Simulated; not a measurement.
Input and command of a plane-wave DFT calculation:

```yaml
crystal:
  lattice:
    - [3.85796699, -0.0042210146, -0.0022083284]
    - [-1.9326390009, 3.3790448578, 0.0215150332]
    - [-0.003624706, 0.0386847669, 6.5112814873]
  atoms:
    - { symbol: Al, position: [0.3384666277, 0.644279973, 0.0222887633] }
    - { symbol: Al, position: [0.7464065995, 0.3938860512, 0.5613396946] }
    - { symbol: P, position: [0.181675471, 0.6023056497, 0.3717139265] }
    - { symbol: P, position: [0.7334513018, 0.359528326, 0.7946576157] }
basis:
  ecutwfc: 420
kpoints:
  mp_grid: { grid: [12, 12, 4] }
hamiltonian:
  xc: pbe
scf:
  occupations: { method: methfessel_paxton, width: 0.1 }
output:
  forces: true
  stress: true
  eigenvalues: true
```

```bash
dft run input.yaml --threads 1 --pin off --max-ram 2560MiB --backend cpu --events-out ev --progress --plain --runs-dir out
```

Processor: Intel(R) Xeon(R) Processor @ 2.50GHz (Skylake/Cascade Lake), 1 thread, on a host shared with other jobs.

Problem. How long does it run, and how much memory does it take?

Solution. About 62 s on 1 thread of Intel(R) Xeon(R) Processor @ 2.50GHz (Skylake/Cascade Lake), on a shared host, peak memory 0.64 GiB. It solves 12 bands at 292 k points (the mesh reduced by the symmetry that the task leaves, which can be less than the crystal's) with about 1671 plane waves, in 8 SCF iterations.
